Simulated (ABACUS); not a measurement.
# InAs (F-43m) in ABACUS: a series of runs, part 2 of 2

ABACUS 3.10.1. Earlier steps stand in the parts before.

### 4 Equation of state, revPBE, 26.94 Å³/atom (volume scaled by 0.98)

run_abacus.py reads:

```python
"""ABACUS run from a structure file: ASE reads it, the script writes STRU, KPT and INPUT."""
import re
import subprocess
import spglib
from ase import Atoms
from ase.io import read
from ase.units import Bohr

atoms = read("InAs.cif")
cell, frac, numbers = spglib.standardize_cell((atoms.cell[:], atoms.get_scaled_positions(), atoms.numbers), to_primitive=True, symprec=1e-4)
atoms = Atoms(numbers=numbers, cell=cell, scaled_positions=frac, pbc=True)  # the primitive cell
atoms = atoms[(-atoms.numbers).argsort(kind="stable")]  # ABACUS lists atoms element by element
pseudo = {'In': 'In.upf', 'As': 'As.upf'}
orbital = {}
magmoms = None
kmesh = [6, 6, 6]
params = {
    'suffix': 'InAs',
    'calculation': 'scf',
    'basis_type': 'pw',
    'pseudo_dir': './',
    'symmetry': 1,
    'dft_functional': 'revpbe',
    'ecutwfc': 105,
    'pseudo_rcut': 10,
    'nspin': 1,
    'nbands': 27,
    'ks_solver': 'dav',
    'smearing_method': 'fd',
    'smearing_sigma': 0.00367493,
    'scf_thr': 1e-08,
    'scf_nmax': 100,
    'mixing_type': 'broyden',
    'mixing_beta': 0.7,
    'cal_force': 1,
    'cal_stress': 1,
    'kpar': 4,
}

symbols = atoms.get_chemical_symbols()
elements = list(dict.fromkeys(symbols))
lines = ["ATOMIC_SPECIES"] + [f"{e} {atoms.get_masses()[symbols.index(e)]:.4f} {pseudo[e]}" for e in elements]
if orbital:
    lines += ["", "NUMERICAL_ORBITAL"] + [orbital[e] for e in elements]
lines += ["", "LATTICE_CONSTANT", f"{1 / Bohr:.10f}", "", "LATTICE_VECTORS"]
lines += [" ".join(f"{x:.10f}" for x in v) for v in atoms.cell]
lines += ["", "ATOMIC_POSITIONS", "Direct"]
for e in elements:
    lines += ["", e, "0.0", str(symbols.count(e))]
    for i, p in enumerate(atoms.get_scaled_positions(wrap=False)):
        if symbols[i] == e:
            mag = "" if magmoms is None else " mag " + " ".join(str(x) for x in (magmoms[i] if isinstance(magmoms[i], list) else [magmoms[i]]))
            lines.append(" ".join(f"{x:.10f}" for x in p) + " 1 1 1" + mag)
open("STRU", "w").write("\n".join(lines) + "\n")
open("KPT", "w").write("K_POINTS\n0\nGamma\n%d %d %d 0 0 0\n" % tuple(kmesh))
open("INPUT", "w").write("INPUT_PARAMETERS\n" + "".join(f"{k:<20s}{v}\n" for k, v in params.items()))

done = subprocess.run(['mpirun', '-np', '4', 'abacus'])
if done.returncode:
    raise SystemExit(done.returncode)
log = open("OUT.InAs/running_scf.log").read()
print("final energy (eV):", re.findall(r"FINAL_ETOT_IS (\S+)", log))
```

InAs.cif reads:

```cif
data_InAs
_cell_length_a 5.99548871
_cell_length_b 5.99548871
_cell_length_c 5.99548871
_cell_angle_alpha 90.00000000
_cell_angle_beta 90.00000000
_cell_angle_gamma 90.00000000
_space_group_name_H-M_alt 'F-43m'
_space_group_name_Hall 'F -4 2 3'
_space_group_IT_number 216
loop_
_space_group_symop_operation_xyz
'x,y,z'
'y,-x,-z'
'-x,-y,z'
'-y,x,-z'
'x,-y,-z'
'y,x,z'
'-x,y,-z'
'-y,-x,z'
'z,x,y'
'-z,y,-x'
'z,-x,-y'
'-z,-y,x'
'-z,x,-y'
'z,y,x'
'-z,-x,y'
'z,-y,-x'
'y,z,x'
'-x,-z,y'
'-y,z,-x'
'x,-z,-y'
'-y,-z,x'
'x,z,y'
'y,-z,-x'
'-x,z,-y'
'x,y+1/2,z+1/2'
'y,-x+1/2,-z+1/2'
'-x,-y+1/2,z+1/2'
'-y,x+1/2,-z+1/2'
'x,-y+1/2,-z+1/2'
'y,x+1/2,z+1/2'
'-x,y+1/2,-z+1/2'
'-y,-x+1/2,z+1/2'
'z,x+1/2,y+1/2'
'-z,y+1/2,-x+1/2'
'z,-x+1/2,-y+1/2'
'-z,-y+1/2,x+1/2'
'-z,x+1/2,-y+1/2'
'z,y+1/2,x+1/2'
'-z,-x+1/2,y+1/2'
'z,-y+1/2,-x+1/2'
'y,z+1/2,x+1/2'
'-x,-z+1/2,y+1/2'
'-y,z+1/2,-x+1/2'
'x,-z+1/2,-y+1/2'
'-y,-z+1/2,x+1/2'
'x,z+1/2,y+1/2'
'y,-z+1/2,-x+1/2'
'-x,z+1/2,-y+1/2'
'x+1/2,y,z+1/2'
'y+1/2,-x,-z+1/2'
'-x+1/2,-y,z+1/2'
'-y+1/2,x,-z+1/2'
'x+1/2,-y,-z+1/2'
'y+1/2,x,z+1/2'
'-x+1/2,y,-z+1/2'
'-y+1/2,-x,z+1/2'
'z+1/2,x,y+1/2'
'-z+1/2,y,-x+1/2'
'z+1/2,-x,-y+1/2'
'-z+1/2,-y,x+1/2'
'-z+1/2,x,-y+1/2'
'z+1/2,y,x+1/2'
'-z+1/2,-x,y+1/2'
'z+1/2,-y,-x+1/2'
'y+1/2,z,x+1/2'
'-x+1/2,-z,y+1/2'
'-y+1/2,z,-x+1/2'
'x+1/2,-z,-y+1/2'
'-y+1/2,-z,x+1/2'
'x+1/2,z,y+1/2'
'y+1/2,-z,-x+1/2'
'-x+1/2,z,-y+1/2'
'x+1/2,y+1/2,z'
'y+1/2,-x+1/2,-z'
'-x+1/2,-y+1/2,z'
'-y+1/2,x+1/2,-z'
'x+1/2,-y+1/2,-z'
'y+1/2,x+1/2,z'
'-x+1/2,y+1/2,-z'
'-y+1/2,-x+1/2,z'
'z+1/2,x+1/2,y'
'-z+1/2,y+1/2,-x'
'z+1/2,-x+1/2,-y'
'-z+1/2,-y+1/2,x'
'-z+1/2,x+1/2,-y'
'z+1/2,y+1/2,x'
'-z+1/2,-x+1/2,y'
'z+1/2,-y+1/2,-x'
'y+1/2,z+1/2,x'
'-x+1/2,-z+1/2,y'
'-y+1/2,z+1/2,-x'
'x+1/2,-z+1/2,-y'
'-y+1/2,-z+1/2,x'
'x+1/2,z+1/2,y'
'y+1/2,-z+1/2,-x'
'-x+1/2,z+1/2,-y'
loop_
_atom_site_label
_atom_site_type_symbol
_atom_site_symmetry_multiplicity
_atom_site_Wyckoff_symbol
_atom_site_fract_x
_atom_site_fract_y
_atom_site_fract_z
_atom_site_occupancy
In1 In 4 a 0.0000000000 0.0000000000 0.0000000000 1
As1 As 4 c 0.2500000000 0.2500000000 0.2500000000 1
```

Launch:

```console
$ OMP_NUM_THREADS=1 python run_abacus.py > log
```

Results (log left out):

```yaml
Free_energy: -13736.1908 eV
Pressure: 7.3 GPa
Band_gap_on_the_k_mesh: none (metal or under the smearing width)
```

Caveat: the potentials were made for another functional, which shifts forces and pressure.

### 5 Equation of state, revPBE, 28.04 Å³/atom (volume scaled by 1.02)

run_abacus.py is that of step 4.

Edit InAs.cif of step 4 so:

```diff
@@ -1,5 +1,5 @@
 data_InAs
-_cell_length_a 5.99548871
-_cell_length_b 5.99548871
-_cell_length_c 5.99548871
+_cell_length_a 6.07597468
+_cell_length_b 6.07597468
+_cell_length_c 6.07597468
 _cell_angle_alpha 90.00000000
```

Launch:

```console
$ OMP_NUM_THREADS=1 python run_abacus.py > log
```

The run converged. Its results:

| Property | Result |
| --- | --- |
| Free energy | -13736.2709 eV |
| Pressure | 4.5 GPa |
| Band gap on the k mesh | none (metal or under the smearing width) |

Caveat: the potentials were made for another functional, which shifts forces and pressure.

### 6 Equation of state, revPBE, 29.14 Å³/atom (volume scaled by 1.06)

run_abacus.py is that of step 5.

Edit InAs.cif of step 5 so:

```diff
@@ -1,5 +1,5 @@
 data_InAs
-_cell_length_a 6.07597468
-_cell_length_b 6.07597468
-_cell_length_c 6.07597468
+_cell_length_a 6.15438300
+_cell_length_b 6.15438300
+_cell_length_c 6.15438300
 _cell_angle_alpha 90.00000000
```

Potentials or basis: PseudoDojo NC SR 0.5 PBE stringent, plane waves.

Launch:

```console
$ OMP_NUM_THREADS=1 python run_abacus.py > log
```

It converged, with:

```
Free energy            : -13736.3162 eV
Pressure               : 2.2 GPa
Band gap on the k mesh : none (metal or under the smearing width)
```

Caveat: the potentials were made for another functional, which shifts forces and pressure.

### 7 Equation of state, revPBE

This step only gathers the single runs of the series.

Results:

```yaml
Equilibrium_volume: "30.42 Å³/atom (rough: see the caveat)"
Bulk_modulus: 46 GPa (rough)
```

Energy against volume, from the lowest point:
| volume (Å³/atom) | energy (meV/atom) |
| --- | --- |
| 25.840 | 123.97 |
| 26.939 | 62.72 |
| 28.039 | 22.65 |
| 29.138 | 0.00 |

Caveat: the minimum lies near or beyond the end of the volumes run; the potentials were made for another functional, which shifts forces and pressure.
